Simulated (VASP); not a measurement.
Crystal: CdO.

```xyz
4
Lattice="3.6439 0.0000 0.0000 -1.8219 3.1557 0.0000 0.0000 0.0000 5.7285" Properties=species:S:1:pos:R:3 pbc="T T T"
Cd    0.0000    2.1038    5.7208
Cd    1.8219    1.0519    2.8566
O     0.0000    2.1038    2.2126
O     1.8219    1.0519    5.0768
```

Measurements of this composition are mostly on another form, of space group No. 225.

* Program: VASP 6.6.1
* Task: single point
* Functional: PBE
* Potentials or basis: VASP PAW PBE potentials, release 64 (Cd, O)
* Cutoff: 520 eV
* k mesh: 8 × 8 × 5
* Occupations: fermi-dirac, width 0.05 eV
* Spin: no spin polarisation

On this cell: pressure 3.8 GPa; largest force 0.010 eV/Å; band gap on the k mesh none (metal or under the smearing width).

The same run follows on a disturbed copy (atoms moved at random, drawn with an rms of 0.05 Å):

```xyz
4
Lattice="3.6439 0.0000 0.0000 -1.8219 3.1557 0.0000 0.0000 0.0000 5.7285" Properties=species:S:1:pos:R:3 pbc="T T T"
Cd    0.0079    2.1090    5.7698
Cd    1.8349    1.0590    2.8977
O    -0.0138    2.0570    2.2036
O     1.7854    1.0258    5.0741
```

Problem. What changes?

Solution. The energy (extrapolated to zero smearing) moves by +8.6 meV/atom; pressure 4.1 GPa; largest force 0.489 eV/Å; band gap on the k mesh none (metal or under the smearing width).

Forces in eV/Å, atoms in the order of the input:
```
Cd  -0.225 -0.156 -0.369
Cd  -0.182 -0.288 -0.213
O    0.174  0.292  0.352
O    0.233  0.152  0.231
```

Stress tensor (GPa, compression positive):
```
 3.36 -0.24 -0.83
-0.24  2.55 -0.93
-0.83 -0.93  6.48
```

Cost: of two timed runs behind this (PBE single point; inputs of 4 atoms), the shorter needed 66 s of wall time and the longer 4.4 min, on one MPI rank of Intel Xeon Platinum 8488C (Sapphire Rapids). Launch command: `mpirun -np 1 vasp_std > vasp.out`. The hosts were shared with other jobs.
